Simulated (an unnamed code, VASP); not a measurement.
## One calculation of ZrO2, two programs

Contents of INCAR:

```
ALGO = Fast ; EDIFF = 1E-6
ENCUT = 520 ; GGA = PE
ISIF = 2 ; ISMEAR = 0
LASPH = True ; LCHARG = False
LREAL = False ; LWAVE = False
NBANDS = 60 ; NELM = 100
PREC = Accurate ; SIGMA = 0.1
```

KPOINTS

```
k-points
0
Gamma
  4 4 4
```

File POSCAR:

```
ZrO2
1.0
    5.1539878800      0.0000000000      0.0000000000
    0.0000000000      5.2281088800      0.0000000000
   -0.8738660200      0.0000000000      5.2575678800
Zr O
4 8
Direct
    0.7236908100      0.9578534400      0.7904024100
    0.7236908100      0.5421465600      0.2904024100
    0.2763091600      0.4578534400      0.7095975900
    0.2763091600      0.0421465700      0.2095975900
    0.0692086000      0.1662880600      0.8438281400
    0.0692086000      0.3337119500      0.3438281400
    0.5506969700      0.2574204500      0.0213956700
    0.4493030300      0.7574204200      0.4786043200
    0.5506969700      0.2425795600      0.5213956800
    0.4493030300      0.7425795800      0.9786043200
    0.9307913800      0.6662880800      0.6561718600
    0.9307913800      0.8337119200      0.1561718700
```

Input for the unnamed code:

```yaml
crystal:
  lattice:
    - [5.153988, 0.0, 0.0]
    - [0.0, 5.228109, 0.0]
    - [-0.873866, 0.0, 5.257568]
  atoms:
    - { symbol: Zr, position: [0.723691, 0.957853, 0.790402] }
    - { symbol: Zr, position: [0.723691, 0.542147, 0.290402] }
    - { symbol: Zr, position: [0.276309, 0.457853, 0.709598] }
    - { symbol: Zr, position: [0.276309, 0.042147, 0.209598] }
    - { symbol: O, position: [0.069209, 0.166288, 0.843828] }
    - { symbol: O, position: [0.069209, 0.333712, 0.343828] }
    - { symbol: O, position: [0.550697, 0.25742, 0.021396] }
    - { symbol: O, position: [0.449303, 0.75742, 0.478604] }
    - { symbol: O, position: [0.550697, 0.24258, 0.521396] }
    - { symbol: O, position: [0.449303, 0.74258, 0.978604] }
    - { symbol: O, position: [0.930791, 0.666288, 0.656172] }
    - { symbol: O, position: [0.930791, 0.833712, 0.156172] }
basis:
  ecutwfc: 420
kpoints:
  mp_grid: { grid: [4, 4, 4] }
hamiltonian:
  xc: pbe
scf:
  occupations: { method: gaussian, width: 0.1 }
output:
  forces: true
  stress: true
  eigenvalues: true
```

The cell is a database's computed one.

Alike in both runs: task single point; functional PBE; k mesh 4 × 4 × 4; occupations gaussian, width 0.1 eV; no spin polarisation.

|  | VASP | unnamed code |
| --- | --- | --- |
| version | VASP 6.6.1 | unnamed code |
| potentials or method | VASP PAW PBE potentials, release 64 (Zr_sv, O) | scalar-relativistic, plane waves, PAW |
| plane-wave cutoff (eV) | 520 | 420 |
| valence electrons in the cell | 96 | 96 |

The unnamed code gave:

| Property | Result |
| --- | --- |
| gap on the k mesh at the Fermi level (eV) | 3.65 |
| least direct gap on the mesh (eV) | 3.73 |
| pressure (GPa) | 3.4 |
| largest component of the traceless stress (GPa) | 0.05 |
| rms of the force components (eV/Å) | 0.023 |

Q: Which values does VASP return?

A: gap on the k mesh at the Fermi level (eV): 3.64; least direct gap on the mesh (eV): 3.72; pressure (GPa): 3.7; largest component of the traceless stress (GPa): 0.07; rms of the force components (eV/Å): 0.026.

Atom by atom the forces differ by 0.007 eV/Å (rms over components).

A k mesh can miss the band edges. As with any semilocal functional, this PBE gap is likely too small.
